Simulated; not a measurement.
# A series in volume scale on NbRu

All results are calculated. Periodic Kohn-Sham DFT of a crystal at fixed atoms, scaled to volume_scale times the given cell; pressure positive in compression, energy less spherical unpolarised free atoms, largest_vzz the field gradient of largest size among the nuclei.

The cell before it is scaled or strained (space group Pm-3m, No. 221):
```
CELL_PARAMETERS angstrom
3.18650 0.00000 0.00000
0.00000 3.18650 0.00000
0.00000 0.00000 3.18650
ATOMIC_POSITIONS crystal
Nb 0.00000 0.00000 0.00000
Ru 0.50000 0.50000 0.50000
```

Settings of every row: method frozen-core PAW; functional PBEsol; relativity scalar; k mesh 10x10x10; filling fermi-dirac; smearing width 0.03 eV; wave cutoff 420 eV; paw set soft_2.

Atom start moment: 0 on all atoms.

Limits: PAW files made with PBE; the cell comes from a prototype or a list of computed structures and needn't be the stable phase.

| row | volume scale | V (Å³/atom) | pressure (GPa) |
| --- | --- | --- | --- |
| 1 | 0.95 | 15.369 | 1.835 |
| 2 | 0.975 | 15.773 | -4.625 |
| 3 | 1 | 16.177 | -10.255 |
| 4 | 1.025 | 16.582 | ? |
| 5 | 1.05 | 16.986 | -19.389 |

Question: what pressure should row 4 give?

Worked fit of pressure. Take u = (V_r/V)^(2/3) − 1 with V_r = 15.975 Å³ an atom, which is twice the finite (Eulerian) strain; such expansions in the strain, on which the Birch-Murnaghan equation of state is built, carry the rest volume and the bulk modulus. The shown rows have u = 0.02612, 0.00852, -0.00834, -0.04008. Least squares give pressure = −7.5377 + 333.905 × u + 953.54 × u² GPa; a straight line predicts inner rows, each left out in turn, worse (root mean square 0.65 against 0.0029 GPa). The rows lie off it by 0.001, -0.001, 0.001, 0.000. The pressure vanishes at u = 0.0213, or V = 15.48 Å³ an atom, and there the bulk modulus at fixed shape and fractions is B = −V dP/dV = (2/3)(1 + u) dP/du = 255 GPa. The withheld row has u = -0.02456, so the fit gives −7.5377 + 333.905 × (-0.02456) + 953.54 × (-0.02456)² = -15.163 GPa.

The calculation gave -15.146 GPa. The fit lies 0.017 GPa (0.08 % of the column's range) below it; its largest miss of a shown row is 0.001 GPa.

Timing: 5 timed runs behind this (inputs of 2 atoms) took 3.9 to 18 s of wall time each (median 4 s), on one thread of Arm Neoverse V1. Launch command: `dft run input.yaml --threads 1 --pin off --max-ram 2048MiB --backend cpu --events-out ev --progress --plain --runs-dir out`. The hosts were shared, so the times are rough. The program was a development build.
